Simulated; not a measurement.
# Generalised stacking fault in Al$_{3}$Ru$_{2}$

Theory: DFT r2SCAN, scalar-relativistic, plane waves, PAW. Cutoff 500 eV, Γ-centred 15×15×4 k-points, Gaussian smearing of 0.15 eV. No spin polarisation. Energies are free energies at this smearing, counted from the undisturbed cell; pressure is positive in compression.

Zero of the scan (relaxed at this level; with this scan's settings it stands at 0.1 GPa; it needn't be the usual structure):

```yaml
crystal:
  lattice:
    - [-3.07731, 0.00000, 0.00000]
    - [0.00000, -3.07731, 0.00000]
    - [0.00000, 0.00000, 14.27432]
  atoms:
    - { symbol: Al, position: [0.50000, 0.50000, 0.25000] }
    - { symbol: Al, position: [0.00000, 0.00000, 0.75000] }
    - { symbol: Al, position: [0.50000, 0.50000, 0.05615] }
    - { symbol: Al, position: [0.00000, 0.00000, 0.55615] }
    - { symbol: Al, position: [0.00000, 0.00000, 0.94385] }
    - { symbol: Al, position: [0.50000, 0.50000, 0.44385] }
    - { symbol: Ru, position: [0.50000, 0.50000, 0.85592] }
    - { symbol: Ru, position: [0.00000, 0.00000, 0.35592] }
    - { symbol: Ru, position: [0.50000, 0.50000, 0.64408] }
    - { symbol: Ru, position: [0.00000, 0.00000, 0.14408] }
```

The cut lies on the cell's a–b face, a (0 0 1) plane (indices in the standard cell, whose axes needn't be the Cartesian ones shown) of area 9.47 Å², between layers 1.60 Å apart. Vector c is tilted by f times 1·a − 1·b (length 4.352 Å) with the atoms' Cartesian places fixed: one unrelaxed fault a cell. The cell is metallic on the mesh throughout.

```tsv
f	γ (mJ/m²)
0.0000	0
0.1667	2311
0.3333	10643
0.5000	17694
```

Predict the shear traction, the slope of γ along the slip (GPa) at each point.

```tsv
f	shear traction, the slope of γ along the slip (GPa)
0.0000	0.0
0.1667	70.2
0.3333	146.2
0.5000	0.0
```

Cost: 4 runs of about 11 core-minutes in all, on Arm Neoverse V2 (shared hosts).